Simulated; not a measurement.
# MnAu: spin spirals, part 2 of 2

Aim: the energy of flat spin spirals in MnAu along Γ to M, by the generalised Bloch theorem, without spin-orbit coupling. Methods of the runs shown: PAW.

DFT PBE; a Materials Project cell. Earlier steps stand in the parts before.

**10. Exchange couplings and spin waves by the force theorem, PAW**

Input file input.yaml:

```yaml
crystal:
  lattice:
    - [3.20775807, 0.0, 0.0]
    - [0.0, 3.20775807, 0.0]
    - [0.0, 0.0, 3.20775807]
  atoms:
    - { symbol: Mn, position: [0.5, 0.5, 0.5], spin: 3.9 }
    - { symbol: Au, position: [0.0, 0.0, 0.0] }
magnetization:
  spin_polarized: true
kpoints:
  mp_grid: { grid: [8, 8, 8] }
  band_path:
    path:
      - [0.0, 0.0, 0.0]
      - [0.0, 0.5, 0.0]
      - [0.5, 0.5, 0.0]
      - [0.0, 0.0, 0.0]
      - [0.5, 0.5, 0.5]
      - [0.0, 0.5, 0.0]
      - [0.5, 0.5, 0.5]
      - [0.5, 0.5, 0.0]
    npoints: 8
scf:
  occupations: { method: fermi_dirac, width: 0.03 }
  lower_state_search: "off"
hamiltonian:
  xc: pbe
  pseudopotentials: { kind: paw }
output:
  eigenvalues: false
  eigenstates:
    nscf_kmesh: { grid: [8, 8, 8] }
    top_band: c23
    exchange_couplings: { magnetic: [{ species: Mn }] }
```

On the command line:

```
dft run input.yaml --threads 2 --pin off --max-ram 4096MiB --backend cpu --events-out ev --progress --plain --runs-dir out
```

The log of the run, cut to the lines that bear on the results:

```text
settings of this run that can trade accuracy for cost: output.eigenvalues: false. Do not mix this run's numbers with those of runs without the same settings; the input reference describes each key
[...]
Pseudopotentials: kind: paw
Pseudopotential: Mn, paw, valence charge 15, recommended cutoff 420 eV (normal)
Pseudopotential: Au, paw, valence charge 19, recommended cutoff 420 eV (normal)
Functional definition: PBE
[...]
Crystal: 2 atoms, lattice volume = 33.007 Å³
Basis set: ecut = 420 eV, 619 PW (Γ)
Bands: 23, of which v1, the nominal top of the filled ones, is band 17 counted from 1 (16 counted from 0)
Symmetry: 48 space group operations
Space group: Pm-3m (ITA 221), of the structure as read, at distance tolerance 3.2e-5 Å
Magnetic group: BNS 221.92 (UNI 1594), of the structure as read, at distance tolerance 3.2e-5 Å
k-points: 35 of 512
[...]
Exchange couplings: 2 of 3 parts done
SCF converged after 15 iterations
an eigenvalue changed by more than its tolerance at an iteration that met the thresholds in force, so the SCF went on 2 times, its first undamped step at iteration 13: the last check found none over its tolerance
Magnetization: 4.0558 μB (19.0279 up, 14.9721 down)
Absolute magnetization: 4.2262 μB (∫|ρ↑−ρ↓|, with the PAW one-centre terms)
Spin contamination: 0.1349 ħ² per cell (⟨S²⟩ above its minimum at these occupations)
Per-site moments (μB) at R_I (Å): [(3.8957611533640963, 1.1459249908484985), (0.0815727513339773, 1.1459249908484985)]
Free energy (F): -17048.157967 eV
[...]
E sigma→0 (E₀):  -17048.155715 eV
Entropy (-TS):   -0.004504 eV (-2.252 meV/atom)
Fermi energy:    17.467589 eV
[...]
--- Band table (eV; the first three rows and the last of 70) ---
[... band rows left out ...]
[...]
settings of this run that can trade accuracy for cost: output.eigenvalues: false. Do not mix this run's numbers with those of runs without the same settings; the input reference describes each key
```

It took 26 s on 2 threads of Arm Neoverse V1, shared host; peak memory 0.85 GiB.

exchange_couplings.tsv, first 14 rows:

```tsv
# site	partner	cell_1	cell_2	cell_3	displacement_x_ang	displacement_y_ang	displacement_z_ang	distance_ang	coupling_mev
# nscf_kmesh_grid = 8 8 8
# n_bands = 40
# mesh_fermi_ev = 1.7467588905732708e1
# occupation_method = fermi_dirac
# smearing_width_ev = 3e-2
# xc_rung = gga
# moments = constrained
# kernel_scale = 1.0002713910413576e0
# constrained_moments_mub = 3.884818603325934e0
# turning_moments_mub = 4.056891863879893e0
# field_residual = 3.301940618358038e-3
# moved_by_upper_bands = 1.4225449462809315e-2
# mean_field_moved_by_upper_bands = 3.516701883497926e-4
# mean_field_temperature_k = 5.622052936671532e2
# mean_field_q_frac = 0e0 0e0 -5e-1
0	0	-1	0	0	-3.2077580700000006e0	0e0	0e0	3.2077580700000006e0	4.716141254135628e0
0	0	0	-1	0	0e0	-3.2077580700000006e0	0e0	3.2077580700000006e0	4.716141254135657e0
0	0	0	0	-1	0e0	0e0	-3.2077580700000006e0	3.2077580700000006e0	4.716141254135586e0
0	0	0	0	1	0e0	0e0	3.20775807e0	3.20775807e0	4.7161412541357715e0
0	0	0	1	0	0e0	3.20775807e0	0e0	3.20775807e0	4.7161412541356995e0
0	0	1	0	0	3.20775807e0	0e0	0e0	3.20775807e0	4.716141254135725e0
0	0	-1	-1	0	-3.2077580700000006e0	-3.2077580700000006e0	0e0	4.536454967405745e0	-1.1637534493949535e0
0	0	-1	0	-1	-3.2077580700000006e0	0e0	-3.2077580700000006e0	4.536454967405745e0	-1.163753449395093e0
0	0	-1	0	1	-3.2077580700000006e0	0e0	3.20775807e0	4.536454967405745e0	-1.16375344939512e0
0	0	-1	1	0	-3.2077580700000006e0	3.20775807e0	0e0	4.536454967405745e0	-1.1637534493951704e0
0	0	0	-1	-1	0e0	-3.2077580700000006e0	-3.2077580700000006e0	4.536454967405745e0	-1.163753449395135e0
0	0	0	-1	1	0e0	-3.2077580700000006e0	3.20775807e0	4.536454967405745e0	-1.1637534493951962e0
0	0	0	1	-1	0e0	3.20775807e0	-3.2077580700000006e0	4.536454967405745e0	-1.163753449395003e0
0	0	0	1	1	0e0	3.20775807e0	3.20775807e0	4.536454967405744e0	-1.1637534493950643e0
```

magnons.tsv, first 8 rows:

```tsv
# q_1	q_2	q_3	n_points	least_cost_mev	mode	energy_mev	sense
# nscf_kmesh_grid = 8 8 8
# whole_turn_by_bands_mev = 1.8494095299259612e1
# magnetic_atoms = 0
# least_rotation_mev = -1.0666381632469854e2
# least_rotation_q_frac = 0e0 0e0 -5e-1
# least_rotation_pattern = 1e0 0e0
0e0	0e0	0e0	1	0e0	1	0e0	1
0e0	0e0	1.25e-1	6	-2.305846357432287e1	1	-2.273510297833813e1	1
0e0	0e0	2.5e-1	6	-6.136797702933199e1	1	-6.050738258588085e1	1
0e0	0e0	3.75e-1	6	-9.589335538235095e1	1	-9.454859394811803e1	1
0e0	0e0	-5e-1	3	-1.0666381632469854e2	1	-1.0516801522305144e2	1
0e0	1.25e-1	1.25e-1	12	-1.8078039952273226e1	1	-1.7824522377073087e1	1
0e0	1.25e-1	2.5e-1	24	-3.411017920540312e1	1	-3.3631834764046324e1	1
0e0	1.25e-1	3.75e-1	24	-9.477062905293238e1	1	-9.34416121826787e1	1
```

In short: total moment 4.06 μB; site moments Mn1 3.90, Au2 0.08 μB; no gap.

**11. Side by side**

Free energies are per magnetic atom (1 in the cell), from each method's spiral at q = 0. Moments are those in the frame that turns with the spiral.

| run | method | energy from the method's reference (meV/magnetic atom) | total moment (μB) | largest site moment (μB) | cycles | time |
| --- | --- | --- | --- | --- | --- | --- |
| 0 of Γ–M, q = (0.000, 0.000, 0.000) | PAW | 0.0 | 4.06 | 3.90 | 14 | 15 s |
| 0.1 of Γ–M, q = (0.050, 0.050, 0.000) | PAW | -6.6 | 4.04 | 3.90 | 14 | 38 s |
| 0.2 of Γ–M, q = (0.100, 0.100, 0.000) | PAW | -22.2 | 4.06 | 3.92 | 14 | 39 s |
| 0.4 of Γ–M, q = (0.200, 0.200, 0.000) | PAW | -33.3 | 3.98 | 3.94 | 15 | 45 s |
| 0.6 of Γ–M, q = (0.300, 0.300, 0.000) | PAW | -21.3 | 3.82 | 3.92 | 15 | 46 s |
| 0.8 of Γ–M, q = (0.400, 0.400, 0.000) | PAW | 32.0 | 3.67 | 3.92 | 14 | 42 s |
| 1 of Γ–M, q = (0.500, 0.500, 0.000) | PAW | 81.7 | 3.52 | 3.91 | 15 | 47 s |

**12. What came out**

What follows sums up all 2 parts.

| quantity | value |
| --- | --- |
| lowest of the spirals run (PAW) | 0.4 of Γ–M, -33.3 meV |
| energy at 1 of Γ–M (PAW) | +81.7 meV |

**Reading.** By PAW a spiral at 0.4 of Γ–M lies 33.3 meV a magnetic atom under q = 0, so at this level and mesh the ferromagnet isn't the lowest state. Other magnetic orders may lie lower; this is the state that the run reached. Spin-orbit coupling is left out, though the cell holds Au; in elements this heavy it can shift bands and gaps by tenths of an eV. The k mesh (8×8×8) wasn't tested for convergence.
